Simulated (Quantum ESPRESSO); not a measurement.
## EuS under changes of volume

One of the cells (26.424 Å³/atom); the others are scaled copies at fixed shape and fractional positions:

```
Eu S
1.0
     0.00000    2.97850    2.97850
     2.97850    0.00000    2.97850
     2.97850    2.97850    0.00000
Eu S
1 1
Direct
  0.00000 0.00000 0.00000
  0.50000 0.50000 0.50000
```

```yaml
Program: Quantum ESPRESSO 7.5
Functional: PBE
Potentials_or_basis: SSSP 1.3 efficiency PBE
Cutoff: 748 eV
Density_cutoff: 5987 eV
k_mesh: 8 × 8 × 8
Occupations: fermi-dirac, width 0.05 eV
Spin: collinear spin, ferromagnetic start
Starting_moments: "[7.0, 0.0] μB"
```

```csv
volume (Å³/atom),energy over the lowest point (meV/atom),pressure (GPa),moment (μB per cell)
24.838,0.00,-0.1,6.95
25.367,?,?,?
25.895,7.81,-2.2,6.97
26.424,16.45,-3.1,6.97
26.952,27.74,-3.8,6.98
27.481,41.42,-4.5,6.98
28.009,57.22,-5.1,6.99
```

Question: What does the run at 25.367 Å³/atom give?

Answer: Energy over the lowest point 2.19 meV/atom; pressure -1.3 GPa; moment 6.96 μB per cell.

Worked out: A Birch-Murnaghan fit of order 3 (a polynomial in V^(-2/3)) to the other rows has its minimum at 24.79 Å³/atom, just outside them, with B0 = V·E''(V) = 55 GPa and B' = 4.5. It gives 2.22 meV/atom at 25.367 Å³/atom, against the run's 2.19, and -dE/dV = -1.2 GPa, against -1.3. A straight line through the other rows of the moment, of slope 0.0116 μB per Å³/atom, gives 6.96 μB, against the run's 6.96.

Energies are extrapolated to zero smearing.

Caveats: a cell with one magnetic atom can't hold antiferromagnetic order, which such compounds often take; without U or exact exchange the f levels are misplaced, which can close gaps and shift moments and volumes.

Time and hardware: 7 timed runs behind this (PBE single point; inputs of 2 atoms) took 2 to 2.5 min of wall time each (median 2.2 min), on one thread of Arm Neoverse V2. Launch command: `OMP_NUM_THREADS=1 pw.x -in pw.in > pw.out`. The hosts were shared, so the times are rough.
